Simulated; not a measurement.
The system is InGaAs2.

```
In As Ga
1.0
     2.11442    1.22076    6.90051
    -2.11442    1.22076    6.90051
     0.00000   -2.44152    6.90051
In As Ga
1 2 1
Direct
  0.62486 0.62486 0.62486
  0.49560 0.49560 0.49560
  0.00475 0.00475 0.00475
  0.12479 0.12479 0.12479
```

The cell comes from a database or a generator and needn't be the stable form of this composition.

| Property | Result |
| --- | --- |
| Program | unnamed code |
| Task | relaxation of cell and atoms |
| Functional | PBEsol |
| Dispersion | D3(BJ) |
| Potentials or basis | built-in PAW |
| Cutoff | 420 eV (not typed: the program's choice for these potentials) |
| k mesh | 7 × 7 × 7 |
| Occupations | fermi-dirac, width 0.05 eV |
| Spin | no spin polarisation |

At the start: volume 26.72 Å³/atom.

**Question.** How do energy, volume and symmetry change on relaxing?

**Answer.** It ends after 6 steps and the volume is 24.65 Å³/atom (-7.8 %); space group R3m (No. 160, to 0.05 Å).

Step by step:
```csv
step,energy change (eV),largest force (eV/Å),volume (Å³)
1,0.0000,0.0355,106.87
2,-0.1067,0.4072,96.76
3,-0.1231,0.1279,98.73
4,-0.1245,0.0063,98.66
5,-0.1245,0.0009,98.59
6,-0.1230,0.0009,98.59
```

Final structure:
```xyz
4
Lattice="2.0549 1.1864 6.7395 -2.0549 1.1864 6.7395 0.0000 -2.3728 6.7395" Properties=species:S:1:pos:R:3 pbc="T T T"
In    0.0000    0.0000   12.6184
As    0.0000    0.0000   10.0127
As    0.0000    0.0000    0.1100
Ga    0.0000    0.0000    2.5321
```

Caveat: the plane-wave basis is chosen anew once the cell has moved, so the energies of steps on either side of that aren't comparable; pairwise dispersion overbinds metals, which lowers pressure and volume; the PAW data sets come from PBE, with cores solved anew for the run's functional, which leaves a small shift of forces and pressure.

Run time: the PBEsol+D3(BJ) cell relaxation behind this (4 atoms in its input) took 48 s of wall time on 2 threads of Arm Neoverse V2, with a peak memory of 0.46 GiB. Launch command: `dft run input.yaml --threads 2 --pin off --max-ram 5632MiB --backend cpu --events-out ev --progress --plain --runs-dir out`. The host was shared, and the program was a development build.
